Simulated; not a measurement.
**BiTeBr: do energies and stresses tell the same story?**

Level of theory: DFT r2SCAN, scalar-relativistic, plane waves, PAW.

Plane waves to 500 eV, a k mesh through Γ of 6×6×4 on the computed 3-atom cell and Gaussian smearing (0.02 eV); no spin polarisation.

Relaxed cell: P3m1, a = 4.319 Å, b = 4.319 Å, c = 6.838 Å, α = 90.00°, β = 90.00°, γ = 120.00°, 3 atoms in the primitive cell. Whether it is the stable form of this composition wasn't checked.

Energies at zero smearing and pressures from the stress tensor, at volumes with shape and atoms relaxed:
```
V (Å³/atom) E − E(first) (meV/atom) P (GPa)
     32.410                     0.00    3.274
     33.514                   -18.21    2.082
     34.619                   -29.16    1.170
     35.724                   -34.67    0.492
     36.829                   -36.30    0.008
     37.934                   -35.35   -0.260
     39.039                   -32.85   -0.503
     40.512                   -28.68   -0.491
```

Question: Check P = −dE/dV between neighbouring volumes, and get the bulk modulus from the pressures alone.

Answer: With 1 eV/Å³ = 160.2 GPa:
```json
{"middle V (Å³/atom)": "32.962", "−ΔE/ΔV (GPa)": "2.640", "mean P (GPa)": "2.678"}
{"middle V (Å³/atom)": "34.067", "−ΔE/ΔV (GPa)": "1.588", "mean P (GPa)": "1.626"}
{"middle V (Å³/atom)": "35.172", "−ΔE/ΔV (GPa)": "0.800", "mean P (GPa)": "0.831"}
{"middle V (Å³/atom)": "36.277", "−ΔE/ΔV (GPa)": "0.236", "mean P (GPa)": "0.250"}
{"middle V (Å³/atom)": "37.381", "−ΔE/ΔV (GPa)": "-0.138", "mean P (GPa)": "-0.126"}
{"middle V (Å³/atom)": "38.486", "−ΔE/ΔV (GPa)": "-0.363", "mean P (GPa)": "-0.382"}
{"middle V (Å³/atom)": "39.775", "−ΔE/ΔV (GPa)": "-0.454", "mean P (GPa)": "-0.497"}
```

The two differ by 0.044 GPa at most. The mean of two end pressures misses the average over a step by about ΔV² P″/12, up to 0.030 GPa here; with that taken off 0.055 GPa remains, from the finite cutoff, the mesh or the relaxation's tolerance. Around V = 36.829 Å³/atom, the two neighbours give B = −V ΔP/ΔV = 36.829 × 0.753 / 2.210 = 12.5 GPa, against B0 = 11.7 GPa from the Birch–Murnaghan fit of the energies, which describes these points poorly (B0' = 14.1).

Spin–orbit coupling is left out, which can shift energies with elements as heavy as these. The cell holds layers, and where no dispersion correction was added their binding is poorly described.

Wall time of the runs with 3 atoms in the input, where recorded: r2SCAN fixed-volume relaxation (7 runs), 1.9 to 2.9 min each; r2SCAN single point, 2.7 min; r2SCAN cell relaxation, 2.7 min. They ran on one thread of Intel Xeon at 2.5 GHz (Skylake/Cascade Lake). Launch command: `dft run input.yaml --threads 1 --pin off --max-ram 2560MiB --backend cpu --events-out ev --progress --plain --runs-dir out`. This isn't a like-for-like benchmark. The hosts were shared with other jobs. The program was a development build.
